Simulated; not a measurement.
# KIO3: the cell at several levels of theory

An exercise on one series of results from a longer session: the logs are not shown, and one member is left open.

Program: an electronic-structure code. PAW datasets, plane waves, zero pressure. Spin-unpolarised throughout; all numbers are computed.

## The cell

The symmetry is R3 (No. 146, trigonal); a = 6.310 Å, c = 8.037 Å in the conventional setting, 18.48 Å³ an atom. Around K lie 9 O at 2.99–3.26 Å; around I lie 3 O at 1.84 Å; around O lie 1 I at 1.84 Å.

The structure in full:

```cif
data_structure
_symmetry_space_group_name_H-M 'P 1'
_symmetry_Int_Tables_number 1
_cell_length_a 4.5222
_cell_length_b 4.5222
_cell_length_c 4.5222
_cell_angle_alpha 88.485
_cell_angle_beta 88.485
_cell_angle_gamma 88.485
_cell_volume 92.38
loop_
_atom_site_label
_atom_site_type_symbol
_atom_site_fract_x
_atom_site_fract_y
_atom_site_fract_z
_atom_site_occupancy
K1 K 0.50579 0.50579 0.50579 1
I1 I 0.00474 0.00474 0.00474 1
O1 O 0.59998 0.03538 0.05734 1
O2 O 0.03538 0.05734 0.59998 1
O3 O 0.05734 0.59998 0.03538 1
```

The first run:

The input, input.yaml:

```yaml
crystal:
  lattice:
    - [3.1550989494, 1.8215972278, 2.6789994021]
    - [-3.1550989494, 1.8215972278, 2.6789994021]
    - [0.0, -3.6431944555, 2.6789994021]
  atoms:
    - { symbol: K, position: [0.505789, 0.505789, 0.505789] }
    - { symbol: I, position: [0.004742, 0.004742, 0.004742] }
    - { symbol: O, position: [0.599984, 0.035378, 0.057337] }
    - { symbol: O, position: [0.035378, 0.057337, 0.599984] }
    - { symbol: O, position: [0.057337, 0.599984, 0.035378] }
kpoints:
  mp_grid: { grid: [6, 6, 6] }
hamiltonian:
  xc: pbe
scf:
  occupations: { method: fermi_dirac, width: 0.02 }
relax:
  f_tol: 0.005
  cell: {}
```

Command:

```sh
$ dft run input.yaml --threads 4 --pin off --max-ram 5529MiB --backend cpu --events-out ev --progress --plain --runs-dir out
```

Among the steps run: Relaxing with PBE; r2SCAN: cell and atoms; Relaxation with PBEsol; LDA: cell and atoms.

One of the session's tables, all rows but one given; the rest of the session is left out.

```
 level  a (Å)  c (Å)  volume (Å³/atom)
   PBE      ?      ?                 ?
r2SCAN  6.239  7.948            17.864
PBEsol  6.168  7.843            17.229
   LDA  6.044  7.533            15.888
```

Estimate the missing values for PBE.

**Answer.** a (Å): 6.297; c (Å): 8.320; volume (Å³/atom): 19.048. In the column «a (Å)» it is the highest.

What this shows: The first relaxation changed the volume by +3.1 % from the start. LDA gives the smallest cell and PBE the largest; they differ by 19.9 % in volume, a mean of 6.2 % in length.

Wall-clock times with 5 atoms in the input: PBEsol relaxation, 27 s; PBE relaxation, 31 s; LDA relaxation, 39 s; r2SCAN relaxation, 48 s. They ran on 4 threads of Arm Neoverse V1. Each time covers all that its run computed. The hosts were shared, so the times are rough. The program was a development build.
